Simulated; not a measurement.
## LaSb: single point with PBEsol

Crystal: LaSb.

```
La Sb
1.0
     0.00000    3.24500    3.24500
     3.24500    0.00000    3.24500
     3.24500    3.24500    0.00000
La Sb
1 1
Direct
  0.00000 0.00000 0.00000
  0.50000 0.50000 0.50000
```

- Program: an electronic-structure code
- Task: single point
- Functional: PBEsol
- Potentials or basis: all-electron PAW datasets made for the crystal
- Cutoff: 260 eV (chosen from the basis error)
- k mesh: 6 × 6 × 6
- Occupations: fermi-dirac, width 0.05 eV
- Spin: no spin polarisation

```yaml
Pressure: -0.9 GPa
Band_gap_on_the_k_mesh: none (metal or under the smearing width)
```

Levels at points of the mesh, in eV from the Fermi level:
| k point | band 10 | band 11 | band 12 | band 13 | band 14 | band 15 |
| --- | --- | --- | --- | --- | --- | --- |
| (0.00, 0.00, 0.00) | -8.89 | 0.29 | 0.29 | 0.29 | 1.34 | 1.34 |
| (0.00, 0.00, -0.50) | -7.56 | -3.17 | -1.56 | -1.56 | 1.89 | 2.12 |
| (0.00, -0.50, -0.50) | -8.31 | -1.42 | -0.21 | -0.19 | -0.19 | 2.19 |

It took 2.6 s on 2 threads of Arm Neoverse V1, with other jobs on the host, peak memory 0.42 GiB.

Caveat: the k mesh is thin for a metal, which can move the energy by tens of meV per atom. Spin-orbit coupling is left out, which matters for the levels of La, Sb.
